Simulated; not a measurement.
Runs of the program on Nb3Si. Symmetry: Pm-3m, No. 221, cubic system. Conventional cell: a = 4.220 Å, b = 4.220 Å, c = 4.220 Å, α = 90.00°, β = 90.00°, γ = 90.00°. Around Nb (site symmetry 4/mmm) lie 8 Nb at 2.98 Å and 4 Si at 2.98 Å. Around Si (site symmetry m-3m) lie 12 Nb at 2.98 Å.

```tsv
task	level	cutoff (eV)	points for each segment of the path	gap on the mesh (eV)	pressure (GPa)
band structure	HSEsol	420	4	none	-22.4
single point	r2SCAN0	500	-	none	(a)
single point	r2SCAN50	500	-	none	-22.4
single point	r2SCANh	500	-	none	(b)
band structure	HSE06	420	4	none	-19.4
band structure	HSE03	420	4	none	-19.0
single point	HF	420	-	none	-11.2
```

Alike in all rows: potentials or basis built-in PAW; no spin polarisation; cell as given; k mesh 3 × 3 × 3; smearing fermi-dirac 0.05 eV; the mesh is coarse, so values aren't converged.

Problem. Fill in the values left out.

Solution. (a) -20.0; (b) -18.5.

Caveats: all runs use coarse meshes; the PAW data sets come from PBE, with cores solved anew for the run's functional, which leaves a small shift of forces and pressure; the thresholds are loose for stress; so large a pressure means that the cell lies far from this level's equilibrium, or that cutoff or potentials fall short (some runs).

A k mesh can miss the band edges, and the runs leave out spin-orbit coupling on Nb.

A gap of «none» marks a metal or a gap under the smearing width.

Wall-clock times with 4 atoms in the input: HF single point, 11 s; r2SCANh single point, 13 s; r2SCAN0 single point, 14 s; HSE03 band structure, 15 s; r2SCAN50 single point, 20 s; HSEsol band structure, 27 s; HSE06 band structure, 28 s. They ran on one NVIDIA H100 GPU, with 2 threads of AMD EPYC 7R13 (Zen 3). The times give a sense of scale, and aren't a controlled comparison. The hosts were shared, and the program was a development build.
